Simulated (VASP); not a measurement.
# KTiS2 (R-3m) in VASP: single point with PBE

Aim: the single point of KTiS2 with PBE.

All numbers are computed with VASP 6.6.1; they aren't measurements. Logs are shortened: lines on timing, memory, paths and dates and some standing lists are left out, and cuts for length are marked.

**1. The structure**

The structure is trigonal, space group R-3m (No. 166). The conventional cell has a = 3.663 Å, b = 3.663 Å, c = 21.891 Å, α = 90.00°, β = 90.00°, γ = 120.00°. K (site symmetry -3m) is surrounded by 6 S at 3.10 Å. Around Ti (site symmetry -3m) lie 6 S at 2.52 Å. S (site symmetry 3m) is surrounded by 3 Ti at 2.52 Å.

The cell comes from a database or a generator and needn't be the stable form of this composition.

**2. Single point, PBE, collinear spin, typed start**

Input file INCAR:

```
PREC = Accurate ; ENCUT = 520
EDIFF = 1E-6 ; ISMEAR = -1
SIGMA = 0.05 ; LREAL = F
LASPH = T ; NELM = 150
ALGO = Normal ; ISIF = 2
LWAVE = F ; LCHARG = F
ISPIN = 2 ; MAGMOM = 0 1 0 0
LORBIT = 11 ; LMAXMIX = 4
GGA = PE ; NBANDS = 28
```

Input file KPOINTS:

```
Automatic mesh
0
Gamma
  8 8 8
```

Input file POSCAR:

```
KTiS2
1.0
    1.8312779503      1.0572888176      7.2968701469
   -1.8312779503      1.0572888176      7.2968701469
    0.0000000000     -2.1145776351      7.2968701469
K Ti S
1 1 2
Direct
    0.5000000000      0.5000000000      0.5000000000
    0.0000000000      0.0000000000      0.0000000000
    0.7294740000      0.7294740000      0.7294740000
    0.2705260000      0.2705260000      0.2705260000
```

Potentials or basis: VASP PAW PBE potentials, release 64 (K_sv, Ti_sv, S).

Started as:

```bash
$ cat potpaw_PBE.64/K_sv/POTCAR potpaw_PBE.64/Ti_sv/POTCAR potpaw_PBE.64/S/POTCAR > POTCAR
$ mpirun -np 1 vasp_std > vasp.out
```

OUTCAR:

```text
PREC = Accurate
   ENCUT = 520
   EDIFF = 1E-6
   ISMEAR = -1
   LREAL = F
   LASPH = T
   NELM = 150
   ISIF = 2
   ISPIN = 2
   LORBIT = 11
   GGA = PE

 ion  position               nearest neighbor table
   1  0.500  0.500  0.500-   4 3.10   3 3.10   4 3.10   4 3.10   3 3.10   3 3.10
   2  0.000  0.000  0.000-   3 2.52   4 2.52   3 2.52   3 2.52   4 2.52   4 2.52
   3  0.729  0.729  0.729-   2 2.52   2 2.52   2 2.52   1 3.10   1 3.10   1 3.10
   4  0.271  0.271  0.271-   2 2.52   2 2.52   2 2.52   1 3.10   1 3.10   1 3.10

  LATTYP: Found a trigonal (rhomboedric) cell.
 ALAT       =     7.5970884236
 COS(alpha) =     0.8837898222

  Lattice vectors:

 A1 = (   1.8312779503,   1.0572888176,   7.2968701469)
 A2 = (  -1.8312779503,   1.0572888176,   7.2968701469)
 A3 = (   0.0000000000,  -2.1145776351,   7.2968701469)

Analysis of symmetry for initial positions (statically):
=====================================================================
 Subroutine PRICEL returns:
 Original cell was already a primitive cell.

 Routine SETGRP: Setting up the symmetry group for a
 trigonal (rhombohedral) supercell.

 Subroutine GETGRP returns: Found 12 space group operations
 (whereof 12 operations were pure point group operations)
 out of a pool of 12 trial point group operations.

The static configuration has the point symmetry D_3d.

Analysis of symmetry for dynamics (positions and initial velocities):
=====================================================================
 Subroutine PRICEL returns:
 Original cell was already a primitive cell.

 Routine SETGRP: Setting up the symmetry group for a
 trigonal (rhombohedral) supercell.

 Subroutine GETGRP returns: Found 12 space group operations
 (whereof 12 operations were pure point group operations)
 out of a pool of 12 trial point group operations.

The dynamic configuration has the point symmetry D_3d.

Analysis of structural, dynamic, and magnetic symmetry:
=====================================================================
 Subroutine PRICEL returns:
 Original cell was already a primitive cell.

 Routine SETGRP: Setting up the symmetry group for a
 trigonal (rhombohedral) supercell.

 Subroutine GETGRP returns: Found 12 space group operations
 (whereof 12 operations were pure point group operations)
 out of a pool of 12 trial point group operations.

The overall configuration has the point symmetry D_3d.

 Subroutine INISYM returns: Found 12 space group operations
 (whereof 12 operations are pure point group operations),
 and found     1 'primitive' translations

----------------------------------------------------------------------------------------

                                     Primitive cell

  volume of cell :      84.7687

  direct lattice vectors                    reciprocal lattice vectors
     1.831277950  1.057288818  7.296870147     0.273033375  0.157635893  0.045681686
    -1.831277950  1.057288818  7.296870147    -0.273033375  0.157635893  0.045681686
     0.000000000 -2.114577635  7.296870147     0.000000000 -0.315271786  0.045681686

  length of vectors
     7.597088424  7.597088424  7.597088424     0.318564146  0.318564146  0.318564146

  position of ions in fractional coordinates (direct lattice)
     0.500000000  0.500000000  0.500000000
     0.000000000  0.000000000  0.000000000
     0.729474000  0.729474000  0.729474000
     0.270526000  0.270526000  0.270526000

  ion indices of the primitive-cell ions
   primitive index   ion index
                 1           1
                 2           2
                 3           3
                 4           4

----------------------------------------------------------------------------------------

 KPOINTS: Automatic mesh

Automatic generation of k-mesh.
 Grid dimensions read from file:
 generate k-points for:    8    8    8

 Generating k-lattice:

  Cartesian coordinates                     Fractional coordinates (reciprocal lattice)
     0.034129172  0.019704487  0.005710211     0.125000000  0.000000000  0.000000000
    -0.034129172  0.019704487  0.005710211     0.000000000  0.125000000  0.000000000
     0.000000000 -0.039408973  0.005710211     0.000000000  0.000000000  0.125000000

  Length of vectors
     0.039820518  0.039820518  0.039820518

  Shift w.r.t. Gamma in fractional coordinates (k-lattice)
     0.000000000  0.000000000  0.000000000

 Subroutine IBZKPT returns following result:
 ===========================================

 Found     65 irreducible k-points:

 Following reciprocal coordinates:
            Coordinates               Weight
  0.000000  0.000000  0.000000      1.000000
  0.125000  0.000000  0.000000      6.000000
  0.250000  0.000000  0.000000      6.000000
  0.375000  0.000000  0.000000      6.000000
  0.500000  0.000000  0.000000      3.000000
  0.125000  0.125000  0.000000      6.000000
[... 16 lines left out ...]
  0.250000  0.125000  0.125000      6.000000
  0.375000  0.125000  0.125000      6.000000
 [... further k-points ...]
   k-points           NKPTS =     65   k-points in BZ     NKDIM =     65   number of bands    NBANDS=     28
   number of dos      NEDOS =    301   number of ions     NIONS =      4
   total plane-waves  NPLWV = 216000
   dimension x,y,z NGX =    60 NGY =   60 NGZ =   60
   dimension x,y,z NGXF=   120 NGYF=  120 NGZF=  120
   ions per type =               1   1   2
   NGX,Y,Z   is equivalent  to a cutoff of  13.13, 13.13, 13.13 a.u.
   NGXF,Y,Z  is equivalent  to a cutoff of  26.26, 26.26, 26.26 a.u.
 SYSTEM =  unknown system
   PREC   = accura    normal or accurate (medium, high low for compatibility)
   ISTART =      0    job   : 0-new  1-cont  2-samecut
   ICHARG =      2    charge: 1-file 2-atom 10-const
   ISPIN  =      2    spin polarized calculation?
   LNONCOLLINEAR =      F non collinear calculations
   LSORBIT =      F    spin-orbit coupling
   LASPH  =      T    aspherical Exc in radial PAW
   ENCUT  =  520.0 eV  38.22 Ry    6.18 a.u.  14.13 14.13 14.13*2*pi/ulx,y,z
   NELM   =    150;   NELMIN=  2; NELMDL= -5     # of ELM steps
   EDIFF  = 0.1E-05   stopping-criterion for ELM
   LREAL  =      F    real-space projection
   EDIFFG = 0.1E-04   stopping-criterion for IOM
   NSW    =      0    number of steps for IOM
   IBRION =     -1    ionic relax: 0-MD 1-quasi-New 2-CG
   NFREE  =      0    steps in history (QN), initial steepest desc. (CG)
   ISIF   =      2    stress and relaxation
   ISYM   =      2    0-nonsym 1-usesym 2-fastsym
   POTIM  = 0.5000    time-step for ionic-motion
   TEBEG  =    0.0;   TEEND  =   0.0 temperature during run
   PSTRESS=    0.0 pullay stress
   NELECT =      33.0000    total number of electrons
   NUPDOWN=      -1.0000    fix difference up-down
   EMIN   =  10.00;   EMAX   =-10.00  energy-range for DOS
   EFERMI =   0.00;   METHOD = LEGACY
   ISMEAR =    -1;   SIGMA  =   0.05  broadening in eV -4-tet -1-fermi 0-gaus
   EFERMI_NEDOS =   21; number of points for ismear=-14 and -15
   IALGO  =     38    algorithm
   IMIX   =      4    mixing-type and parameters
     AMIX     =   0.40;   BMIX     =  1.00
     AMIX_MAG =   1.60;   BMIX_MAG =  1.00
  volume/ion in A,a.u.               =      21.19       143.01
  Fermi-wavevector in a.u.,A,eV,Ry     =   1.195366  2.258914 19.441362  1.428900
  Thomas-Fermi vector in A             =   2.331333
   LORBIT       =     11    0 simple, 1 ext, 2 COOP (PROOUT), +10 PAW based schemes
   GGA     = PE    functional components
   LHFCALC =     F    Hartree Fock is set to
   AEXX    =    0.0000 exact exchange contribution
   IVDW    =     0    specifies the selected vdW correction
   LEPSILON=     F    determine dielectric tensor
   LRPA    =     F    only Hartree local field effects (RPA)
 spin polarized calculation
  energy-cutoff  :      520.00
  volume of cell :       84.77
 maximum number of plane-waves:      2304
 NGX is ok and might be reduce to    60
   NGX = 29   NGY = 29   NGZ = 29

 number of electron      33.0000002 magnetization       0.9121138

 Free energy of the ion-electron system (eV)
  ---------------------------------------------------
  ext. energy  EPLUGINS =         0.00000000
  ---------------------------------------------------
  free energy    TOTEN  =       -22.52065549 eV

  energy without entropy =      -22.50410998  energy(sigma->0) =      -22.51238274

 E-fermi :   5.2257     XC(G=0):  -9.5735

 val. band max:        5.2251942173   @ k =   0.1250   0.1250   0.0000
 cond. band min:       5.2265014132   @ k =   0.5000   0.3750   0.3750
 fundamental gap:      0.0013071959
 Fermi energy:         5.2256558015

 spin component 1

 k-point     1 :       0.0000    0.0000    0.0000
  band No.  band energies     occupation
      1     -53.0548      1.00000
      2     -29.2924      1.00000
      3     -29.2924      1.00000
      4     -29.2518      1.00000
      5     -25.9359      1.00000
      6      -9.6996      1.00000
[... 20 lines left out ...]
     27      12.7610      0.00000
[... 691 lines left out ...]
      6      -9.6051      1.00000
[... 20 lines left out ...]
     27      12.2232      0.00000
     28      12.4081      0.00000

 [... further k-points ...]

 spin component 2

 k-point     1 :       0.0000    0.0000    0.0000
  band No.  band energies     occupation
      1     -52.3173      1.00000
      2     -28.6034      1.00000
      3     -28.6034      1.00000
      4     -28.4110      1.00000
      5     -25.9340      1.00000
      6      -9.6996      1.00000
[... 20 lines left out ...]
     27      12.7838      0.00000
[... 691 lines left out ...]
      6      -9.6005      1.00000
[... 20 lines left out ...]
     27      12.2743      0.00000
     28      12.4542      0.00000

 [... further k-points ...]
[... 5 lines left out ...]
  --------------------------------------------------------------------------------------
  -------------------------------------------------------------------------------------
  Total       -0.1385420     -0.1385420     -0.0568415      0.0000000     -0.0000000      0.0000000
  in kB       -2.6185230     -2.6185230     -1.0743360      0.0000000     -0.0000000      0.0000000
  external PRESSURE =      -2.1037940 kB  Pullay stress =       0.0000000 kB

 VOLUME and BASIS-vectors are now :
 -----------------------------------------------------------------------------
  energy-cutoff  :      520.00
  volume of cell :       84.77
      direct lattice vectors                 reciprocal lattice vectors
     1.831277950  1.057288818  7.296870147     0.273033375  0.157635893  0.045681686
    -1.831277950  1.057288818  7.296870147    -0.273033375  0.157635893  0.045681686
     0.000000000 -2.114577635  7.296870147     0.000000000 -0.315271786  0.045681686

 POSITION                                       TOTAL-FORCE (eV/Angst)
 -----------------------------------------------------------------------------------
      0.00000      0.00000     10.94531        -0.000000     -0.000000      0.000000
      0.00000      0.00000      0.00000         0.000000     -0.000000     -0.000000
      0.00000      0.00000     15.96863         0.000000     -0.000000     -0.027440
      0.00000      0.00000      5.92198         0.000000      0.000000      0.027440
 -----------------------------------------------------------------------------------
    total drift:                                0.000000      0.000000      0.000000

  FREE ENERGIE OF THE ION-ELECTRON SYSTEM (eV)
  ---------------------------------------------------
  free  energy   TOTEN  =       -22.5206554917 eV

  energy  without entropy=      -22.5041099792  energy(sigma->0) =      -22.51238274

 total charge

# of ion       s       p       d       tot
------------------------------------------
    1        1.964   5.585   0.046   7.595
    2        2.158   6.125   1.808  10.091
    3        1.325   2.440   0.000   3.765
    4        1.325   2.440   0.000   3.765
--------------------------------------------------
tot          6.772  16.588   1.854  25.215

 magnetization (x)

# of ion       s       p       d       tot
------------------------------------------
    1        0.001  -0.000   0.002   0.002
    2        0.011   0.007   0.721   0.739
    3       -0.002  -0.024   0.000  -0.025
    4       -0.002  -0.024   0.000  -0.025
--------------------------------------------------
tot          0.008  -0.040   0.722   0.691
```

Run time: 11 min. Hardware: 1 thread of Intel Xeon 6975P-C (Granite Rapids), shared host; peak memory 0.78 GiB.

Results:

```yaml
Free_energy: -22.5207 eV
Pressure: -0.2 GPa
Largest_force: 0.027 eV/Å
Band_gap_on_the_k_mesh: none (metal or under the smearing width)
Net_moment: 0.91 μB per cell
Site_moments: K +0.00; Ti +0.74; S -0.03 μB
Valence_electrons_inside_the_program's_atomic_spheres: K 7.59; Ti 10.09; S 3.77
```

Forces on the atoms (eV/Å):
```
K    0.000  0.000  0.000
Ti   0.000  0.000  0.000
S    0.000  0.000 -0.027
S    0.000  0.000  0.027
```

Stress tensor (GPa, compression positive):
```
-0.26  0.00  0.00
 0.00 -0.26  0.00
 0.00  0.00 -0.11
```

Levels at points of the mesh, in eV from the Fermi level:
Spin up:
```tsv
k point	band 13	band 14	band 15	band 16	band 17	band 18	band 19	band 20	band 21	band 22
(0.00, 0.00, 0.00)	-3.63	-2.14	-1.45	-1.45	-0.34	-0.34	0.03	2.14	2.17	2.17
(0.50, 0.00, 0.00)	-3.57	-3.43	-3.33	-2.80	-0.59	0.45	0.67	2.35	2.52	2.87
(0.50, 0.50, 0.00)	-3.76	-3.49	-2.93	-2.72	-0.78	0.45	0.67	2.19	2.45	3.05
(0.50, 0.50, 0.50)	-3.61	-3.07	-1.54	-1.54	-0.34	-0.34	0.32	2.39	2.39	2.58
```
Spin down:
| k point | band 14 | band 15 | band 16 | band 17 | band 18 | band 19 |
| --- | --- | --- | --- | --- | --- | --- |
| (0.00, 0.00, 0.00) | -2.14 | -1.47 | -1.47 | 0.50 | 0.50 | 0.71 |
| (0.50, 0.00, 0.00) | -3.29 | -3.29 | -2.78 | 0.14 | 1.25 | 1.49 |
| (0.50, 0.50, 0.00) | -3.35 | -2.89 | -2.69 | -0.12 | 1.24 | 1.49 |
| (0.50, 0.50, 0.50) | -3.06 | -1.56 | -1.56 | 0.51 | 0.51 | 1.11 |
